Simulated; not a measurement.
Cd2TeSe: from a migration barrier to a jump rate

The calculation used an electronic-structure code, DFT PBE, scalar-relativistic, plane waves, PAW. The runs took a 420 eV cutoff, a Γ-centred 4×4×4 mesh and Gaussian smearing (0.05 eV). No spin polarisation.

In a supercell of 16 sites an atom of Cd jumps into a neighbouring Cd vacancy, a = 4.38 Å from site to site in the perfect crystal, in a neutral cell. The half-way point, relaxed in its symmetry, lies 0.909 eV above the relaxed vacancy. Take it as the barrier; the order of the saddle wasn't checked, and the cell is small.

Task: With an assumed attempt frequency of 10¹³ s⁻¹, how often does the jump happen, and how fast does the vacancy diffuse?

Result: Transition-state theory gives Γ = ν exp(−E/k_BT), and one such jump direction contributes Γa²/6 to the vacancy's diffusion coefficient averaged over directions:

| T (K) | E/k_BT | Γ (1/s) | Γa²/6 (cm²/s) |
| --- | --- | --- | --- |
| 300 | 35.2 | 5.4 × 10^-3 | 1.7 × 10^-18 |
| 600 | 17.6 | 2.3 × 10^5 | 7.4 × 10^-11 |
| 1000 | 10.5 | 2.6 × 10^8 | 8.4 × 10^-8 |
| 1500 | 7.0 | 8.8 × 10^9 | 2.8 × 10^-6 |

The rate reaches one jump a second at T = E/(k_B ln 10¹³) = 352 K. The number of equivalent jumps multiplies D if they link up through the crystal; a hop between two sites alone gives no long-range diffusion, which then waits on a higher barrier. In either case the atoms' own diffusion carries the vacancy concentration and a correlation factor besides. Rows above the melting point are formal, and so are rows where E/k_BT falls under about 3, since the theory needs rare jumps.

Task: How much does an error of 0.1 eV in the barrier matter?

Result: It multiplies the rate by exp(0.1 eV/k_BT): 48 at 300 K and 3.2 at 1000 K, more than the usual doubt about ν at low temperature.

Cost: 2 runs of about 45 core-minutes in all, on Intel Xeon Platinum 8488C (Sapphire Rapids) (shared hosts).